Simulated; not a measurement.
**C vacancy in LaCI**

Computed with a plane-wave PAW code (scalar-relativistic, PAW set soft_2): PBE, no spin polarisation, 420 eV cutoff, k-mesh 3×3×2 shifted by half a step.

The relaxed host crystal (no gap at this level of theory):

```
C I La
1.0
     3.83541   -2.09109   -0.00061
     3.83541    2.09109   -0.00061
    -0.68146    0.00000   11.63871
C I La
2 2 2
Direct
  0.42541 0.42541 0.02552
  0.57459 0.57459 0.97448
  0.17472 0.17472 0.68444
  0.82528 0.82528 0.31556
  0.14502 0.14502 0.12818
  0.85498 0.85498 0.87182
```

Supercell of 24 atoms, rows of the matrix [[2,-2,0],[0,2,0],[0,0,1]] times the cell vectors; C vacancy at (0.425, 0.425, 0.026) in fractions of the cell above. Atoms are relaxed at the host's cell, from a start shaken by 0.05 Å near the defect. The cell loses 1 of its 8 C, so this is a heavily defective crystal.

Nearest atoms to the empty C site: in the perfect crystal C 1.32 Å; relaxed C 0.69 Å, La 2.19 Å, La 2.75 Å.

| charge | gap of the cell on the mesh (eV) |
| --- | --- |
| 0 | 0.06 |

Formation energy of the neutral defect: 1.02 eV, taking atoms from and to the elements' standard states (no corrections for gases), so it belongs to those chemical potentials alone.

Caveats: small supercell, so energies and levels can be off by tenths of an eV; one random start near the defect, so other minima are possible.

Wall time of the runs, where recorded: PBE single point (24 atoms), 7.4 s; PBE cell relaxation (6 atoms), 77 s; PBE relaxation (23 atoms), 3.7 min. They ran on 8 threads of Arm Neoverse V2. Launch command: `dft run input.yaml --threads 8 --pin off --max-ram 14336MiB --backend cpu --events-out ev --progress --plain --runs-dir out`. This isn't a like-for-like benchmark. The machines were shared, and the program was a development build.
